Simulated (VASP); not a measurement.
# ZrSe2 (P-3m1) in VASP: single point with PBE

Aim: the single point of ZrSe2 with PBE.

Everything below comes from runs of VASP 6.6.1. Logs are shortened: lines on timing, memory, paths and dates and some standing lists are left out, and cuts for length are marked.

## 1. The cell of the first run

Symmetry: P-3m1, No. 164, trigonal system. The conventional cell has a = 3.766 Å, b = 3.766 Å, c = 6.150 Å, α = 90.00°, β = 90.00°, γ = 120.00°. Within 3.5 Å of Zr (site symmetry -3m) lie 6 Se at 2.69 Å. Se (site symmetry 3m) has 3 Zr at 2.69 Å within 3.5 Å.

## 2. Single point, PBE

INCAR

```
SYSTEM = ZrSe2
PREC = Accurate ; ENCUT = 500
EDIFF = 1E-6 ; ISMEAR = 0
SIGMA = 0.01 ; LREAL = .FALSE.
LASPH = .TRUE. ; NELM = 120
ALGO = Normal ; ISIF = 2
LWAVE = .FALSE. ; LCHARG = .FALSE.
GGA = PE ; NBANDS = 19
GGA_COMPAT = .FALSE. ; LUSENCCL = .FALSE.
```

KPOINTS

```
Automatic mesh
0
G
  3 3 2
  0 0 0
```

POSCAR

```
ZrSe2
1.0
    3.7659999996      0.0000000001      0.0000000000
   -1.8829999999      3.2614516703      0.0000000000
    0.0000000000      0.0000000000      6.1500000000
Zr Se
1 2
Direct
    0.0000000000      0.0000000000      0.0000000000
    0.6666666667      0.3333333333      0.7419541679
    0.3333333333      0.6666666667      0.2580458321
```

Potentials or basis: VASP PAW PBE potentials, release 64 (Zr_sv, Se).

The run is started by

```sh
$ cat potpaw_PBE.64/Zr_sv/POTCAR potpaw_PBE.64/Se/POTCAR > POTCAR
$ mpirun -np 1 vasp_std > vasp.out
```

OUTCAR:

```text
SYSTEM = ZrSe2
   PREC = Accurate
   ENCUT = 500
   EDIFF = 1E-6
   ISMEAR = 0
   LREAL = .FALSE.
   LASPH = .TRUE.
   NELM = 120
   ISIF = 2
   GGA = PE

 ion  position               nearest neighbor table
   1  0.000  0.000  0.000-   2 2.69   3 2.69   2 2.69   3 2.69   2 2.69   3 2.69
   2  0.667  0.333  0.742-   1 2.69   1 2.69   1 2.69
   3  0.333  0.667  0.258-   1 2.69   1 2.69   1 2.69

  LATTYP: Found a hexagonal cell.
 ALAT       =     3.7659999996
 C/A-ratio  =     1.6330323953

  Lattice vectors:

 A1 = (   3.7659999996,   0.0000000001,   0.0000000000)
 A2 = (  -1.8829999999,   3.2614516703,   0.0000000000)
 A3 = (   0.0000000000,   0.0000000000,   6.1500000000)

Analysis of symmetry for initial positions (statically):
=====================================================================
 Subroutine PRICEL returns:
 Original cell was already a primitive cell.

 Routine SETGRP: Setting up the symmetry group for a
 hexagonal supercell.

 Subroutine GETGRP returns: Found 12 space group operations
 (whereof 12 operations were pure point group operations)
 out of a pool of 24 trial point group operations.

The static configuration has the point symmetry D_3d.

Analysis of symmetry for dynamics (positions and initial velocities):
=====================================================================
 Subroutine PRICEL returns:
 Original cell was already a primitive cell.

 Routine SETGRP: Setting up the symmetry group for a
 hexagonal supercell.

 Subroutine GETGRP returns: Found 12 space group operations
 (whereof 12 operations were pure point group operations)
 out of a pool of 24 trial point group operations.

The dynamic configuration has the point symmetry D_3d.

 Subroutine INISYM returns: Found 12 space group operations
 (whereof 12 operations are pure point group operations),
 and found     1 'primitive' translations

----------------------------------------------------------------------------------------

                                     Primitive cell

  volume of cell :      75.5382

  direct lattice vectors                    reciprocal lattice vectors
     3.766000000  0.000000000  0.000000000     0.265533723  0.153305966 -0.000000000
    -1.883000000  3.261451670  0.000000000    -0.000000000  0.306611933  0.000000000
     0.000000000  0.000000000  6.150000000     0.000000000 -0.000000000  0.162601626

  length of vectors
     3.766000000  3.766000000  6.150000000     0.306611933  0.306611933  0.162601626

  position of ions in fractional coordinates (direct lattice)
     0.000000000  0.000000000  0.000000000
     0.666666667  0.333333333  0.741954168
     0.333333333  0.666666667  0.258045832

  ion indices of the primitive-cell ions
   primitive index   ion index
                 1           1
                 2           2
                 3           3

----------------------------------------------------------------------------------------

 KPOINTS: Automatic mesh

Automatic generation of k-mesh.
 Grid dimensions read from file:
 generate k-points for:    3    3    2

 Generating k-lattice:

  Cartesian coordinates                     Fractional coordinates (reciprocal lattice)
     0.088511241  0.051101989 -0.000000000     0.333333333  0.000000000  0.000000000
    -0.000000000  0.102203978  0.000000000     0.000000000  0.333333333  0.000000000
     0.000000000 -0.000000000  0.081300813     0.000000000  0.000000000  0.500000000

  Length of vectors
     0.102203978  0.102203978  0.081300813

  Shift w.r.t. Gamma in fractional coordinates (k-lattice)
     0.000000000  0.000000000  0.000000000

 Subroutine IBZKPT returns following result:
 ===========================================

 Found      6 irreducible k-points:

 Following reciprocal coordinates:
            Coordinates               Weight
  0.000000  0.000000  0.000000      1.000000
  0.333333  0.000000  0.000000      6.000000
  0.333333  0.333333  0.000000      2.000000
  0.000000  0.000000  0.500000      1.000000
  0.333333  0.000000  0.500000      6.000000
  0.333333  0.333333  0.500000      2.000000
   k-points           NKPTS =      6   k-points in BZ     NKDIM =      6   number of bands    NBANDS=     19
   number of dos      NEDOS =    301   number of ions     NIONS =      3
   total plane-waves  NPLWV =  37632
   dimension x,y,z NGX =    28 NGY =   28 NGZ =   48
   dimension x,y,z NGXF=    56 NGYF=   56 NGZF=   96
   ions per type =               1   2
   NGX,Y,Z   is equivalent  to a cutoff of  12.36, 12.36, 12.98 a.u.
   NGXF,Y,Z  is equivalent  to a cutoff of  24.72, 24.72, 25.95 a.u.
 SYSTEM =  ZrSe2
   PREC   = accura    normal or accurate (medium, high low for compatibility)
   ISTART =      0    job   : 0-new  1-cont  2-samecut
   ICHARG =      2    charge: 1-file 2-atom 10-const
   ISPIN  =      1    spin polarized calculation?
   LNONCOLLINEAR =      F non collinear calculations
   LSORBIT =      F    spin-orbit coupling
   LASPH  =      T    aspherical Exc in radial PAW
   ENCUT  =  500.0 eV  36.75 Ry    6.06 a.u.   6.87  6.87 11.21*2*pi/ulx,y,z
   NELM   =    120;   NELMIN=  2; NELMDL= -5     # of ELM steps
   EDIFF  = 0.1E-05   stopping-criterion for ELM
   LREAL  =      F    real-space projection
   EDIFFG = 0.1E-04   stopping-criterion for IOM
   NSW    =      0    number of steps for IOM
   IBRION =     -1    ionic relax: 0-MD 1-quasi-New 2-CG
   NFREE  =      0    steps in history (QN), initial steepest desc. (CG)
   ISIF   =      2    stress and relaxation
   ISYM   =      2    0-nonsym 1-usesym 2-fastsym
   POTIM  = 0.5000    time-step for ionic-motion
   TEBEG  =    0.0;   TEEND  =   0.0 temperature during run
   PSTRESS=    0.0 pullay stress
   NELECT =      24.0000    total number of electrons
   NUPDOWN=      -1.0000    fix difference up-down
   EMIN   =  10.00;   EMAX   =-10.00  energy-range for DOS
   EFERMI =   0.00;   METHOD = LEGACY
   ISMEAR =     0;   SIGMA  =   0.01  broadening in eV -4-tet -1-fermi 0-gaus
   EFERMI_NEDOS =   21; number of points for ismear=-14 and -15
   IALGO  =     38    algorithm
   IMIX   =      4    mixing-type and parameters
     AMIX     =   0.40;   BMIX     =  1.00
     AMIX_MAG =   1.60;   BMIX_MAG =  1.00
  volume/ion in A,a.u.               =      25.18       169.92
  Fermi-wavevector in a.u.,A,eV,Ry     =   1.117094  2.111002 16.978702  1.247899
  Thomas-Fermi vector in A             =   2.253714
   LORBIT       =      0    0 simple, 1 ext, 2 COOP (PROOUT), +10 PAW based schemes
   GGA     = PE    functional components
   LHFCALC =     F    Hartree Fock is set to
   AEXX    =    0.0000 exact exchange contribution
   IVDW    =     0    specifies the selected vdW correction
   LEPSILON=     F    determine dielectric tensor
   LRPA    =     F    only Hartree local field effects (RPA)
 non-spin polarized calculation
 Gauss-broadening in eV      SIGMA  =   0.01
  energy-cutoff  :      500.00
  volume of cell :       75.54
 maximum number of plane-waves:      1935
 NGX is ok and might be reduce to    28
   NGX = 13   NGY = 13   NGZ = 23

 number of electron      24.0000000 magnetization

 Free energy of the ion-electron system (eV)
  ---------------------------------------------------
  ext. energy  EPLUGINS =         0.00000000
  ---------------------------------------------------
  free energy    TOTEN  =       -19.28138957 eV

  energy without entropy =      -19.28138957  energy(sigma->0) =      -19.28138957

 E-fermi :   4.6588     XC(G=0):  -9.5837

 val. band max:        4.5946398752   @ k =   0.0000   0.0000   0.0000
 cond. band min:       4.9991461036   @ k =   0.3333   0.0000   0.5000
 fundamental gap:      0.4045062284
 Fermi energy:         4.6588324846

 k-point     1 :       0.0000    0.0000    0.0000
  band No.  band energies     occupation
      1     -45.0696      2.00000
      2     -23.1423      2.00000
      3     -22.9820      2.00000
      4     -22.9820      2.00000
      5      -8.7100      2.00000
      6      -7.4190      2.00000
[... 11 lines left out ...]
     18       9.3133      0.00000
     19       9.5723      0.00000

 k-point     2 :       0.3333    0.0000    0.0000
  band No.  band energies     occupation
      1     -45.0598      2.00000
      2     -23.1289      2.00000
      3     -23.1062      2.00000
      4     -23.0136      2.00000
      5      -7.9187      2.00000
      6      -7.4626      2.00000
[... 11 lines left out ...]
     18      11.2293      0.00000
     19      11.7081      0.00000

 k-point     3 :       0.3333    0.3333    0.0000
  band No.  band energies     occupation
      1     -45.0548      2.00000
      2     -23.1141      2.00000
      3     -23.1141      2.00000
      4     -23.0912      2.00000
      5      -7.4569      2.00000
      6      -7.4569      2.00000
[... 11 lines left out ...]
     18      10.8536      0.00000
     19      13.4230      0.00000

 k-point     4 :       0.0000    0.0000    0.5000
  band No.  band energies     occupation
      1     -45.0696      2.00000
      2     -23.1427      2.00000
      3     -22.9820      2.00000
      4     -22.9820      2.00000
      5      -8.3709      2.00000
      6      -7.8895      2.00000
[... 11 lines left out ...]
     18      10.0670      0.00000
     19      11.2984      0.00000

 k-point     5 :       0.3333    0.0000    0.5000
  band No.  band energies     occupation
      1     -45.0598      2.00000
      2     -23.1289      2.00000
      3     -23.1064      2.00000
      4     -23.0136      2.00000
      5      -7.8239      2.00000
      6      -7.5614      2.00000
[... 11 lines left out ...]
     18      10.4763      0.00000
     19      11.0168      0.00000

 k-point     6 :       0.3333    0.3333    0.5000
  band No.  band energies     occupation
      1     -45.0548      2.00000
      2     -23.1140      2.00000
      3     -23.1140      2.00000
      4     -23.0913      2.00000
      5      -7.4598      2.00000
      6      -7.4598      2.00000
[... 11 lines left out ...]
     18      12.0388      0.00000
     19      12.0843      0.00000

------------------------ aborting loop because EDIFF is reached ----------------------------------------

  FORCE on cell =-STRESS in cart. coord.  units (eV):
  Direction    XX          YY          ZZ          XY          YZ          ZX
  --------------------------------------------------------------------------------------
  -------------------------------------------------------------------------------------
  Total        1.6896736      1.6896736      0.5844276     -0.0000000      0.0000000      0.0000000
  in kB       35.8382684     35.8382684     12.3958104     -0.0000000      0.0000000      0.0000000
  external PRESSURE =      28.0241157 kB  Pullay stress =       0.0000000 kB

 VOLUME and BASIS-vectors are now :
 -----------------------------------------------------------------------------
  energy-cutoff  :      500.00
  volume of cell :       75.54
      direct lattice vectors                 reciprocal lattice vectors
     3.766000000  0.000000000  0.000000000     0.265533723  0.153305966 -0.000000000
    -1.883000000  3.261451670  0.000000000    -0.000000000  0.306611933  0.000000000
     0.000000000  0.000000000  6.150000000     0.000000000 -0.000000000  0.162601626

 POSITION                                       TOTAL-FORCE (eV/Angst)
 -----------------------------------------------------------------------------------
      0.00000      0.00000      0.00000         0.000000      0.000000      0.000000
      1.88300      1.08715      4.56302        -0.000000     -0.000000      0.130690
     -0.00000      2.17430      1.58698         0.000000     -0.000000     -0.130690
 -----------------------------------------------------------------------------------
    total drift:                                0.000000      0.000000      0.000000

  FREE ENERGIE OF THE ION-ELECTRON SYSTEM (eV)
  ---------------------------------------------------
  free  energy   TOTEN  =       -19.2813895680 eV

  energy  without entropy=      -19.2813895680  energy(sigma->0) =      -19.28138957
```

It took 16 s on 1 × NVIDIA H100 80GB with 1 thread of AMD EPYC 7R13 (Zen 3), shared host; peak memory 1.2 GiB.

What came out:

```
Free energy            : -19.2814 eV
Pressure               : 2.8 GPa
Largest force          : 0.131 eV/Å
Band gap on the k mesh : 0.40 eV (least direct gap 0.94 eV)
```

Forces in eV/Å, atoms in the order of the input:
```
Zr   0.000  0.000  0.000
Se   0.000  0.000  0.131
Se   0.000  0.000 -0.131
```

Caveat: the k points lie up to 0.64 Å⁻¹ apart; an odd mesh through Γ misses points on the zone boundary, where band edges can lie; this functional lacks dispersion, which binds the layers, so the pressure and a relaxed spacing across them are unreliable.
